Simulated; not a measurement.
# SrC2 under changes of volume

One of the cells (19.089 Å³/atom); the others are scaled copies at fixed shape and fractional positions:

```
Sr C
1.0
    -2.05715    2.05715    3.38300
     2.05715   -2.05715    3.38300
     2.05715    2.05715   -3.38300
Sr C
1 2
Direct
  0.00000 0.00000 0.00000
  0.58800 0.58800 0.00000
  0.41200 0.41200 0.00000
```

```yaml
Program: an electronic-structure code
Functional: LDA
Potentials_or_basis: all-electron LAPW, scalar-relativistic
Cutoff: 692 eV (chosen from the basis error)
Basis_error_allowed: 0.002 eV/atom
k_mesh: 9 × 9 × 9
Occupations: fermi-dirac, width 0.05 eV
Spin: no spin polarisation
```

| volume (Å³/atom) | energy over the lowest point (meV/atom) | pressure (GPa) | gap on the mesh (eV) | largest force (eV/Å) |
| --- | --- | --- | --- | --- |
| 17.943 | 42.57 | 8.6 | 1.72 | 8.666 |
| 18.325 | 24.71 | 6.4 | 1.75 | 7.724 |
| 18.707 | 11.97 | 4.3 | 1.79 | 6.836 |
| 19.089 | 3.88 | 2.5 | 1.82 | 5.996 |
| 19.470 | ? | ? | ? | ? |
| 19.852 | 0.00 | -0.7 | 1.87 | 4.453 |
| 20.234 | 3.48 | -2.1 | 1.89 | 3.744 |

Q: What does the run at 19.470 Å³/atom give?

A: Energy over the lowest point 0.02 meV/atom; pressure 0.8 GPa; gap on the mesh 1.84 eV; largest force 5.203 eV/Å.

Worked out: A Birch-Murnaghan fit of order 3 (a polynomial in V^(-2/3)) to the other rows has its minimum at 19.66 Å³/atom with B0 = V·E''(V) = 79 GPa and B' = 3.8 at fixed shape and positions, which overstates the stiffness. It gives 0.02 meV/atom at 19.470 Å³/atom, against the run's 0.02, and -dE/dV = 0.8 GPa, against 0.8. A straight line through the other rows of the gap, of slope 1.43 eV per unit of ln V, gives 1.84 eV, against the run's 1.84.

Energies are extrapolated to zero smearing.

Caveats: an odd mesh through Γ misses points on the zone boundary, where band edges often lie; forces of over 1 eV/Å show positions far from the minimum, so gaps and moduli don't describe the material at rest. Spin-orbit coupling on Sr is left out.

Time and hardware: 7 timed runs behind this (LDA single point; inputs of 3 atoms) took 48 to 64 s of wall time each (median 54 s), on 2 threads of Intel Xeon Platinum 8259CL (Skylake/Cascade Lake). Launch command: `dft run input.yaml --threads 2 --pin off --max-ram 8192MiB --backend cpu --events-out ev --progress --plain --runs-dir out`. The hosts were shared, so the times are rough. The program was a development build.
